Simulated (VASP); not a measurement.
Runs of VASP 6.6.1 on GaAs. It takes space group F-43m (No. 216, cubic). The conventional cell has a = 5.654 Å, b = 5.654 Å, c = 5.654 Å, α = 90.00°, β = 90.00°, γ = 90.00°. As (site symmetry -43m) is surrounded by 4 Ga at 2.45 Å. Ga (site symmetry -43m) has 4 As at 2.45 Å as nearest neighbours. 

```csv
task,level,potentials or basis,cell,k mesh,cutoff (eV),smearing,grid for exact exchange (PRECFOCK),exchange at q = 0,other keys,mesh quality,gap on the mesh (eV),pressure (GPa),relaxed volume (Å³/atom)
relaxation of cell and atoms,AM05,"VASP PAW PBE potentials, release 64 (As, Ga_d)",relaxed,8 × 8 × 8,600,fermi-dirac 0.05 eV,-,-,-,not flagged,0.45,0.0,(c)
relaxation of cell and atoms,RPBE+D4,"VASP PAW PBE potentials, release 54 (As, Ga)",relaxed from: volume scaled by 0.96,8 × 8 × 8,580,fermi-dirac 0.05 eV,-,-,-,not flagged,0.74,0.0,(a)
band structure,AM05,"VASP PAW PBE potentials, release 64 (As, Ga_d)",as given,8 × 8 × 8,520,fermi-dirac 0.05 eV,-,-,-,not flagged,0.51,-,-
density of states,BLYP+D4,"VASP PAW PBE potentials, release 64 (As, Ga_h)",as given,8 × 8 × 8,900,gaussian 0.05 eV,-,-,-,not flagged,0.40,(b),-
density of states,r2SCAN0+rVV10,"VASP PAW PBE potentials, release 64 (As, Ga_d)","atoms moved at random, drawn with an rms of 0.02 Å",4 × 4 × 4,520,tetrahedron,Fast,truncated,-,coarse,2.31,-1.2,-
relaxation of cell and atoms,PW91,"VASP PAW PBE potentials, release 64 (As, Ga_d)",relaxed,8 × 8 × 8,600,fermi-dirac 0.05 eV,-,-,-,not flagged,0.14,0.0,23.72
band structure,vdW-DF2,"VASP PAW PBE potentials, release 64 (As_GW, Ga_d_GW)",as given,8 × 8 × 8,600,gaussian 0.05 eV,-,-,EDIFF = 1e-08; PREC = High,not flagged,0.18,-,-
```

Alike in all rows: no spin polarisation.

Problem. Fill in the values left out.

Solution. (a) 22.47; (b) 1.1; (c) 22.79.

Caveats: some runs use coarse meshes; the PAW data sets were made with another functional, which shifts forces and pressure a little.

A k mesh can miss the band edges, and the runs leave out spin-orbit coupling on As, Ga.

The runs don't all hold the same shells in valence.

Runs at the PBE level aren't shown here.

Time and hardware: 7 timed runs behind this (inputs of 2 atoms) needed 26 s to 7.9 min of wall time each (median 48 s), on one MPI rank of Intel Xeon Platinum 8488C (Sapphire Rapids). Among them: RPBE+D4 cell relaxation, 26 s; AM05 cell relaxation, 37 s; PW91 cell relaxation, 41 s; AM05 band structure, 48 s; vdW-DF2 band structure, 94 s. Launch command of the longest: `mpirun -np 1 vasp_std > vasp.out`. This isn't a like-for-like benchmark. The hosts were shared, so the times are rough.
